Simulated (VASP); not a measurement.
Set up this calculation in VASP 6.6.1, as the native input.

| Property | Result |
| --- | --- |
| Task | band structure |
| Functional | SCAN |
| Potentials or basis | VASP PAW PBE potentials, release 64 (Sn_d, Sr_sv, O) |
| Cutoff | 520 eV |
| k mesh | 5 × 5 × 5 |
| Occupations | fermi-dirac, width 0.05 eV |
| Spin | no spin polarisation |
| Further INCAR settings | ALGO = Normal; EDIFF = 1e-06 |

The structure of Sr3SnO lies in POSCAR:

```
Sr3SnO
1.0
    5.1200000000      0.0000000000      0.0000000000
    0.0000000000      5.1200000000      0.0000000000
    0.0000000000      0.0000000000      5.1200000000
Sn Sr O
1 3 1
Direct
    0.0000000000      0.0000000000      0.0000000000
    0.5000000000      0.5000000000      0.0000000000
    0.5000000000      0.0000000000      0.5000000000
    0.0000000000      0.5000000000      0.5000000000
    0.5000000000      0.5000000000      0.5000000000
```

One way to write it, as run:

INCAR

```
SYSTEM = Sr3SnO
ALGO = Normal
EDIFF = 1E-6
ENCUT = 520
ISIF = 2
ISMEAR = -1
LASPH = .True.
LCHARG = .False.
LMIXTAU = .True.
LREAL = .False.
LWAVE = .False.
METAGGA = SCAN
NELM = 60
PREC = Accurate
SIGMA = 0.05
```

KPOINTS

```
k-points
0
Gamma
  5 5 5
  0 0 0
```

KPOINTS_OPT

```
path GXMGRX,MR
15
line-mode
reciprocal
 0.0000000000  0.0000000000  0.0000000000  G
 0.0000000000  0.5000000000  0.0000000000  X

 0.0000000000  0.5000000000  0.0000000000  X
 0.5000000000  0.5000000000  0.0000000000  M

 0.5000000000  0.5000000000  0.0000000000  M
 0.0000000000  0.0000000000  0.0000000000  G

 0.0000000000  0.0000000000  0.0000000000  G
 0.5000000000  0.5000000000  0.5000000000  R

 0.5000000000  0.5000000000  0.5000000000  R
 0.0000000000  0.5000000000  0.0000000000  X

 0.5000000000  0.5000000000  0.0000000000  M
 0.5000000000  0.5000000000  0.5000000000  R
```

Potentials or basis: VASP PAW PBE potentials, release 64 (Sn_d, Sr_sv, O).

Command:

```console
$ cat potpaw_PBE.64/Sn_d/POTCAR potpaw_PBE.64/Sr_sv/POTCAR potpaw_PBE.64/O/POTCAR > POTCAR
$ mpirun -np 1 vasp_std > vasp.out
```

Results of the run:

```json
{"Pressure": "0.5 GPa", "Band gap along the path": "none (metal or under the smearing width)"}
```

Caveat: the PAW data sets were made with another functional, which shifts forces and pressure a little; spin-orbit coupling is left out, which moves the levels of the heavy elements.

Run time: 13 min on 1 thread of Intel(R) Xeon(R) Platinum 8375C CPU @ 2.90GHz (Ice Lake), with other jobs on the host, peak memory 0.3 GiB.
